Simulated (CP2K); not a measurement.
Runs of CP2K 2026.2 on SiO2. It takes space group P6_322 (No. 182, hexagonal). The conventional cell has a = 5.069 Å, b = 5.069 Å, c = 8.558 Å, α = 90.00°, β = 90.00°, γ = 120.00°. Around Si (site symmetry 3) lie 4 O at 1.60 to 1.61 Å. Around O (site symmetry 2) lie 2 Si at 1.61 Å. O (site symmetry 32) is surrounded by 2 Si at 1.60 Å. The cell comes from a database or a generator and needn't be the stable form of this composition.

| potentials or basis | quickstep method | MIXING ALPHA | CUTOFF of the grids | pressure (GPa) | largest force (eV/Å) |
| --- | --- | --- | --- | --- | --- |
| POTENTIAL_UZH Si GTH-PBE-q4, O GTH-PBE-q6; TZV2P-MOLOPT-PBE-GTH basis | GPW | 0.4 | 700 Ry | 2.7 | 0.15 |
| POTENTIAL_UZH Si GTH-PBE-q4, O GTH-PBE-q6; TZVP-MOLOPT-PBE-GTH basis | GPW | 0.4 | 700 Ry | (c) | 0.25 |
| all electrons (GAPW); pob-DZVP-rev2 basis | GAPW | 0.2 | 500 Ry | 9.3 | 0.66 |
| all electrons (GAPW); pob-TZVP-rev2 basis | GAPW | 0.2 | 500 Ry | (b) | 0.71 |
| POTENTIAL_UZH Si GTH-PBE-q4, O GTH-PBE-q6; DZVP-MOLOPT-PBE-GTH basis | GPW | 0.4 | 700 Ry | (a) | 0.29 |

Alike in all rows: task band structure; level PBE; no spin polarisation; cell as given; k mesh 5 × 5 × 3; smearing fermi-dirac 0.05 eV.

**Question.** Estimate the missing entries.

**Answer.** (a) 4.1; (b) 10.0; (c) 3.7.

Caveats: the basis of atomic orbitals isn't converged, which shifts pressures, moduli and gaps.

The runs don't all hold the same shells in valence.

Run times: 5 timed runs behind this (PBE band structure; inputs of 12 atoms) took 36 s to 2 min of wall time each (median 41 s), on 2 MPI ranks of Arm Neoverse V1. Launch command: `OMP_NUM_THREADS=1 mpirun -n 2 cp2k.psmp -i sio2_bands.inp -o sio2_bands.out`. The hosts were shared with other jobs, which can slow a run.
